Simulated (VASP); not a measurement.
# SiO2 (P3_121) in VASP: Born charges and dielectric tensor with LDA

Aim: the Born charges and dielectric tensor of SiO2 with LDA.

Everything below comes from runs of VASP 6.6.1. Logs are shortened: lines on timing, memory, paths and dates and some standing lists are left out, and cuts for length are marked.

## 1. The structure

It takes space group P3_121 (No. 152, trigonal). Conventional cell: a = 4.861 Å, b = 4.861 Å, c = 5.363 Å, α = 90.00°, β = 90.00°, γ = 120.00°. Si (site symmetry 2) has 4 O at 1.61 Å as nearest neighbours. O (site symmetry 1) is surrounded by 2 Si at 1.61 Å.

## 2. Born charges and dielectric tensor, LDA

Contents of INCAR:

```
PREC = Accurate
ENCUT = 600
EDIFF = 1E-8
ISMEAR = 0
SIGMA = 0.02
LREAL = F
LASPH = T
NELM = 100
ALGO = Fast
ISIF = 2
LWAVE = F
LCHARG = F
LEPSILON = T
IBRION = 8
NSW = 1
```

Contents of KPOINTS:

```
Automatic mesh
0
Gamma
  6 6 6
```

Contents of POSCAR:

```
SiO2
1.0
    4.8609400000      0.0000000000      0.0000000000
   -2.4304700000      4.2097000000      0.0000000000
    0.0000000000      0.0000000000      5.3631000000
Si O
3 6
Direct
    0.5363600000      0.0000000000      0.3333300000
    1.0000000000      0.5363600000      0.6666700000
    0.4636400000      0.4636400000      0.0000000000
    0.4110000000      0.1332600000      0.1111200000
    0.8667400000      0.2777400000      0.4444500000
    0.7222600000      0.5890000000      0.7777900000
    0.1332600000      0.4110000000      0.8888800000
    0.2777400000      0.8667400000      0.5555500000
    0.5890000000      0.7222600000      0.2222100000
```

Potentials or basis: VASP PAW LDA potentials, release 64 (Si, O).

Started as:

```sh
$ cat potpaw_LDA.64/Si/POTCAR potpaw_LDA.64/O/POTCAR > POTCAR
$ mpirun -np 1 vasp_std > vasp.out
```

OUTCAR:

```text
PREC = Accurate
   ENCUT = 600
   EDIFF = 1E-8
   ISMEAR = 0
   LREAL = F
   LASPH = T
   NELM = 100
   ISIF = 2
   LEPSILON = T
   IBRION = 8
   NSW = 1

 ion  position               nearest neighbor table
   1  0.536  0.000  0.333-   9 1.61   5 1.61   4 1.61   8 1.61   3 3.03   3 3.03   2 3.03   2 3.03

   2  0.000  0.536  0.667-   6 1.61   8 1.61   7 1.61   5 1.61   3 3.03   3 3.03   1 3.03   1 3.03

   3  0.464  0.464  0.000-   7 1.61   4 1.61   6 1.61   9 1.61   2 3.03   2 3.03   1 3.03   1 3.03

   4  0.411  0.133  0.111-   3 1.61   1 1.61
   5  0.867  0.278  0.444-   1 1.61   2 1.61
   6  0.722  0.589  0.778-   2 1.61   3 1.61
   7  0.133  0.411  0.889-   3 1.61   2 1.61
   8  0.278  0.867  0.556-   2 1.61   1 1.61
   9  0.589  0.722  0.222-   1 1.61   3 1.61

  LATTYP: Found a hexagonal cell.
 ALAT       =     4.8609400000
 C/A-ratio  =     1.1033051221

  Lattice vectors:

 A1 = (   4.8609400000,   0.0000000000,   0.0000000000)
[... 1149 lines left out ...]
  5Z     4.862299    6.021092    6.439651   -0.130707   11.271140   14.467575   -0.674990    1.272016   -3.063712    2.138314    0.277602    1.997608   -6.904057  -22.900608  -25.569292   -1.466329    0.910204    2.008331    1.927402    0.722882    3.360277   -0.036202    0.510523   -0.928147    0.284268    1.915149    1.287710
  6X    -0.091306    1.055658    1.285436   20.664473   -2.772082   -9.306825    9.085387    3.794237   -9.971949   -0.264696    0.631337   -0.820886    0.690227   -1.191876   -1.462484  -40.612404   -1.772103   23.287987    7.486424   -0.026909    0.429747    2.287267    1.027150   -1.517383    0.754629   -0.745412   -1.923641
  6Y     0.530553   -1.444547    0.841567   -3.455305    2.927505    1.106172    4.495384    4.867280   -5.564666    0.150140    1.465690   -2.003234   -0.708856    0.510702    0.916212   -1.771387   -8.611288    5.476373    0.023137   -0.591663   -0.283704    1.348814    0.908225   -1.205170   -0.612480   -0.031905    0.716451
  6Z    -0.764233   -1.220756   -3.061945   -7.645041    1.201159    6.437723   -9.699226   -5.750893   14.472647   -0.055521   -1.724551    2.005975   -1.309397    1.713162    1.998242   23.287835    5.474284  -25.571303   -0.422928   -0.286993   -0.926935   -1.800801   -0.713212    1.286935   -1.590688    1.307801    3.358661
  7X    -0.091248   -1.056226   -1.285869    9.085163   -3.794744    9.971505   20.664294    2.771649    9.308530    2.286348   -1.025261    1.518034    0.756439    0.746946    1.923601    7.485642    0.027736   -0.431626  -40.611243    1.771495  -23.289458   -0.266075   -0.632518    0.822925    0.690682    1.190923    1.462359
  7Y    -0.530883   -1.444510    0.840113   -4.495821    4.867312   -5.563038    3.454556    2.927762    1.107065   -1.349362    0.908027   -1.204475    0.614244   -0.032083    0.714931   -0.022593   -0.591088   -0.282926    1.772058   -8.612081    5.475575   -0.150512    1.465665   -2.004083    0.708314    0.510996    0.916837
  7Z     0.764354   -1.220646   -3.060382    9.699937   -5.750400   14.470260    7.644640    1.200666    6.438920    1.800104   -0.713434    1.284357    1.589855    1.308343    3.360148    0.421153   -0.286866   -0.926639  -23.286292    5.475350  -25.571687    0.055396   -1.725768    2.006775    1.310853    1.712755    1.998248
  8X     9.508991    4.247956   -9.800617    4.666078    5.782471   -3.696980   -0.419172    0.719817    1.371953   -0.423782    0.066884   -0.342392    1.426493    3.523312   -0.030030    2.281973    1.351801   -1.802493   -0.267707   -0.156737    0.061621  -18.144621  -14.740638   16.384978    1.371746   -0.794866   -2.146040
  8Y     3.546599    4.440712   -5.853035    6.464713   18.926238   -8.613015    1.245240   -1.116289    0.693715   -0.066335    1.148051   -2.023913    3.473150    5.469272    0.513158    1.031012    0.912898   -0.711603   -0.640242    1.469245   -1.725058  -14.741122  -31.078372   17.429020   -0.313015   -0.171756    0.290730
  8Z    -9.826441   -5.522374   14.467575   -2.783266   -7.221423    6.439651   -1.439093   -0.051449   -3.063712    0.337668   -2.030621    3.360277   -0.460227   -0.223910   -0.928147   -1.516433   -1.203758    1.287710    0.828746   -1.990637    1.997608   16.380469   17.429396  -25.569292   -1.521424    0.814777    2.008331
  9X    10.058281   -9.578797   -5.611385   -1.793085   -0.451970   -0.086100    2.332294    0.596481   -0.166835    1.429492   -3.473836    0.460568    0.224163    0.157680    0.285015    0.752712   -0.613586   -1.582284    0.694703    0.704050    1.324407    1.378624   -0.311410   -1.524704  -15.077184   12.971388    6.901318
  9Y    -8.895573   13.533710    7.506866    0.073135    0.257233   -1.534004   -0.104666   11.620381   11.418300   -3.523882    5.465276   -0.230320   -0.163984    2.971331    1.916678   -0.746518   -0.029989    1.307697    1.185246    0.506290    1.712526   -0.794430   -0.177695    0.808444   12.970672  -34.146538  -22.906186
  9Z    -4.862755    6.020224    6.437723    0.675089    1.272224   -3.061945    0.130803   11.275228   14.472647    0.037080    0.509763   -0.926935   -0.282741    1.916146    1.286935   -1.927932    0.723676    3.358661    1.465744    0.910358    2.005975   -2.138339    0.277391    1.998242    6.903051  -22.905010  -25.571303

 Eigenvectors and eigenvalues of the dynamical matrix
   1 f  =   34.419785 THz   216.265886 2PiTHz 1148.120435 cm-1   142.348728 meV
   2 f  =   34.417747 THz   216.253085 2PiTHz 1148.052477 cm-1   142.340302 meV
   3 f  =   32.556140 THz   204.556263 2PiTHz 1085.955953 cm-1   134.641318 meV
   4 f  =   32.423013 THz   203.719801 2PiTHz 1081.515313 cm-1   134.090749 meV
   5 f  =   32.093654 THz   201.650375 2PiTHz 1070.529065 cm-1   132.728628 meV
   6 f  =   32.092230 THz   201.641426 2PiTHz 1070.481553 cm-1   132.722737 meV
[... 16 lines left out ...]
  23 f  =    3.910222 THz    24.568649 2PiTHz  130.430965 cm-1    16.171371 meV
  24 f  =    3.906483 THz    24.545154 2PiTHz  130.306235 cm-1    16.155907 meV
  25 f/i=    0.007375 THz     0.046339 2PiTHz    0.246007 cm-1     0.030501 meV
  26 f/i=    0.013504 THz     0.084849 2PiTHz    0.450450 cm-1     0.055849 meV
  27 f/i=    0.030767 THz     0.193314 2PiTHz    1.026274 cm-1     0.127242 meV

 MACROSCOPIC STATIC DIELECTRIC TENSOR IONIC CONTRIBUTION
 ------------------------------------------------------
           2.137592     0.000714    -0.000267
           0.000714     2.138419     0.000154
          -0.000267     0.000154     2.311409
 ------------------------------------------------------

 ELASTIC MODULI CONTR FROM IONIC RELAXATION (kBar)
 Direction    XX          YY          ZZ          XY          YZ          ZX
 --------------------------------------------------------------------------------
 XX       -2831.6455   -837.4026  -1373.4011      0.1335    381.8284      0.1532
 YY        -837.4026  -2832.0602  -1373.3544     -0.4868   -383.3154     -1.2523
 ZZ       -1373.4011  -1373.3544  -2169.5765      0.0419     -0.8784     -0.1050
 XY           0.1335     -0.4868      0.0419   -997.1869     -0.5621    383.2038
 YZ         381.8284   -383.3154     -0.8784     -0.5621  -1285.7069      1.1746
 ZX           0.1532     -1.2523     -0.1050    383.2038      1.1746  -1288.6773
 --------------------------------------------------------------------------------

 PIEZOELECTRIC TENSOR IONIC CONTR  for field in x, y, z        (C/m^2)
          XX          YY          ZZ          XY          YZ          ZX
  --------------------------------------------------------------------------------
  x    -0.33862     0.33896    -0.00142     0.00005    -0.14571     0.00040
  y     0.00061    -0.00003    -0.00247     0.33820    -0.00084     0.14846
  z    -0.00080     0.00080     0.00000     0.00203    -0.00057     0.00055
```

Run time: 1.5 h. Hardware: 1 thread of Intel Xeon 6975P-C (Granite Rapids), shared host; peak memory 1.1 GiB.

What came out:

| Item | Value |
| --- | --- |
| Band gap on the k mesh | 5.83 eV, indirect (least direct gap 6.12 eV) |
| Electronic dielectric tensor (diagonal) | 2.52, 2.52, 2.55 |
| Born charges (mean of the diagonal) | Si +3.34; O -1.67 e |
| Highest phonon frequency at Γ, LO-TO splitting left out | 1148 cm⁻¹ |

Levels at points of the mesh, in eV from the valence-band top:
| k point | band 20 | band 21 | band 22 | band 23 | band 24 | band 25 | band 26 | band 27 | band 28 | band 29 |
| --- | --- | --- | --- | --- | --- | --- | --- | --- | --- | --- |
| (0.00, 0.00, 0.00) | -1.05 | -1.05 | -0.87 | -0.29 | -0.29 | 5.83 | 9.03 | 9.03 | 9.72 | 9.72 |
| (0.50, 0.00, 0.00) | -1.11 | -1.02 | -0.73 | -0.28 | -0.05 | 8.16 | 8.86 | 9.40 | 9.44 | 10.44 |
| (0.50, 0.50, 0.00) | -1.11 | -1.02 | -0.73 | -0.28 | -0.05 | 8.16 | 8.86 | 9.40 | 9.44 | 10.44 |
| (0.00, 0.00, 0.50) | -1.46 | -1.29 | -0.30 | -0.30 | -0.07 | 7.81 | 7.81 | 8.79 | 9.44 | 9.44 |
| (0.50, 0.00, 0.50) | -1.11 | -0.91 | -0.90 | -0.59 | -0.16 | 8.81 | 9.27 | 9.41 | 9.59 | 9.96 |
| (0.50, 0.50, 0.50) | -1.11 | -0.91 | -0.90 | -0.59 | -0.16 | 8.81 | 9.27 | 9.41 | 9.59 | 9.96 |

Phonon frequencies in cm⁻¹ (negative: imaginary):
```tsv
q point	frequencies
(0.000, 0.000, 0.000)	-1 0 0 130 130 229 256 257 337 341 375 375 437 437 458 485 695 695 771 794 794 1070 1071 1082 1086 1148 1148
```

Electronic dielectric tensor:
```
2.52 0.00 0.00
0.00 2.52 0.00
0.00 0.00 2.55
```

Born effective charge tensors (e):
atom 1, Si
```
 2.99  0.00  0.00
 0.00  3.62 -0.32
 0.00  0.27  3.43
```
atom 2, Si
```
 3.46  0.27  0.28
 0.27  3.14  0.16
-0.24 -0.14  3.43
```
atom 3, Si
```
 3.46 -0.27 -0.28
-0.27  3.14  0.16
 0.24 -0.14  3.43
```
atom 4, O
```
-1.42  0.49 -0.43
 0.55 -1.88  0.60
-0.50  0.56 -1.71
```
atom 5, O
```
-1.31 -0.49 -0.30
-0.43 -1.99 -0.67
-0.23 -0.71 -1.71
```
atom 6, O
```
-2.22 -0.09  0.73
-0.03 -1.08  0.07
 0.73  0.15 -1.71
```
atom 7, O
```
-2.22  0.09 -0.73
 0.03 -1.08  0.07
-0.73  0.15 -1.71
```
atom 8, O
```
-1.42 -0.49  0.43
-0.55 -1.88  0.60
 0.50  0.56 -1.71
```
atom 9, O
```
-1.31  0.49  0.30
 0.43 -1.99 -0.67
 0.23 -0.71 -1.71
```

Caveat: the cell was measured hot, at 923 K. A k mesh can miss the band edges.
